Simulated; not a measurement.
Runs of the program on Ag. It takes space group Fm-3m (No. 225, cubic). The conventional cell has a = 4.085 Å, b = 4.085 Å, c = 4.085 Å, α = 90.00°, β = 90.00°, γ = 90.00°. Ag (site symmetry m-3m) is surrounded by 12 Ag at 2.89 Å.

| task | level | potentials or basis | spin | cell | k mesh | cutoff (eV) | smearing | phonon path | pressure (GPa) | relaxed volume (Å³/atom) |
| --- | --- | --- | --- | --- | --- | --- | --- | --- | --- | --- |
| single point | LDA | all-electron LAPW, relativistic spinors | SOC, no magnetisation | as given | 8 × 8 × 8 | 240 | methfessel-paxton 0.1 eV | - | -6.9 | - |
| band structure | PBE | all-electron LAPW, relativistic spinors | SOC, no magnetisation | as given | 8 × 8 × 8 | 240 | fermi-dirac 0.05 eV | - | 5.1 | - |
| band structure | PBE | all-electron LAPW, scalar-relativistic | off | as given | 11 × 11 × 11 | 240 | fermi-dirac 0.05 eV | - | 4.4 | - |
| relaxation of cell and atoms | BLYP+D4 | all-electron LAPW, scalar-relativistic | off | relaxed | 11 × 11 × 11 | - | fermi-dirac 0.05 eV | - | 0.0 | (b) |
| band structure | revPBE | all-electron LAPW, scalar-relativistic | off | as given | 11 × 11 × 11 | 240 | fermi-dirac 0.05 eV | - | 7.4 | - |
| relaxation of cell and atoms | PBE | all-electron LAPW, scalar-relativistic | off | relaxed | 11 × 11 × 11 | - | fermi-dirac 0.05 eV | - | 0.0 | (a) |
| band structure | r2SCAN | all-electron LAPW, scalar-relativistic | off | as given | 11 × 11 × 11 | 240 | fermi-dirac 0.05 eV | - | 1.2 | - |

Alike in all rows: basis error allowed 0.001 eV/atom.

Q: Fill in the values left out.

A: (a) 17.79; (b) 17.37.

Caveats: the k mesh is thin for a metal, which can move the energy by tens of meV per atom (some runs).

Wall-clock times: revPBE band structure, 4.4 s; PBE band structure, 5.1 s; r2SCAN band structure, 7.5 s; BLYP+D4 cell relaxation, 11 s; PBE cell relaxation, 15 s; LDA single point with spin-orbit coupling, 17 s; PBE band structure with spin-orbit coupling, 34 s. They ran on one thread of various Arm Neoverse and Intel Xeon processors. The times give a sense of scale, and aren't a controlled comparison. The hosts were shared, so the times are rough. The program was a development build.
